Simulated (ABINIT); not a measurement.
**AlPt in ABINIT: convergence with smearing width**

Input of the first run (smearing width 0.272 eV); the others differ in this setting and in those tied to it:

The input run.abi:

```
# Pseudopotentials
pp_dirpath "./"
pseudos "Pt.upf, Al.upf"

# Structure
acell 3*1.0
rprim
     5.8421752417     0.0000000000     0.0000000000
     0.0000000000     5.8421752417     0.0000000000
     0.0000000000     0.0000000000     5.8421752417
ntypat 2
znucl 78 13
natom 2
typat 1 2
xred
     0.5000000000     0.5000000000     0.5000000000
     0.0000000000     0.0000000000     0.0000000000

# Plane-wave basis
ecut 1142.878222 eV

# k points
kptopt 1
ngkpt 9 9 9
nshiftk 1
shiftk 0.0 0.0 0.0

# Exchange and correlation
ixc 11

# Bands and occupations
nband 15
occopt 3
tsmear 0.272 eV

# SCF cycle
nstep 100
tolvrs 1.0e-10

# Output
iomode 3
prtwf 0
prtden 0
prteig 0
prtebands 0
enunit 1
```

Potentials or basis: PseudoDojo NC SR PBE v0.5 standard.

Command:

```console
$ abinit run.abi > log 2>&1
```

Measurements of this composition are mostly on another form, of space group No. 198.

Hardware: 1 thread of Arm Neoverse V1 (shared host).

Question: The values tried are 0.272 eV, 0.2 eV, 0.136 eV, 0.1 eV, 0.05 eV, 0.025 eV, 0.01 eV, loosest first. From which on does the energy stay within 1 meV/atom of the tightest run that finished?

Answer: From 0.1 eV on.

```tsv
smearing width	energy less the tightest run, at zero smearing (meV/atom)	pressure (GPa)	SCF cycles	CPU time (s)	peak memory (GiB)
0.272 eV	-1.56	-0.24	8	40	0.08
0.2 eV	-1.29	-0.40	8	40	0.08
0.136 eV	-1.15	-0.49	8	40	0.08
0.1 eV	-0.90	-0.53	8	40	0.08
0.05 eV	-0.35	-0.57	8	40	0.08
0.025 eV	-0.17	-0.59	8	40	0.08
0.01 eV	0.00	-0.61	8	40	0.08
```

Against the tightest run, the pressure stays within 0.1 GPa from 0.1 eV on. Narrower smearing needs a denser k mesh, so at a fixed mesh the narrowest width isn't the most accurate. The tightest run that finished is the yardstick and may itself not be fully converged.

The run has no spin-orbit coupling, so splittings on Pt are missing.
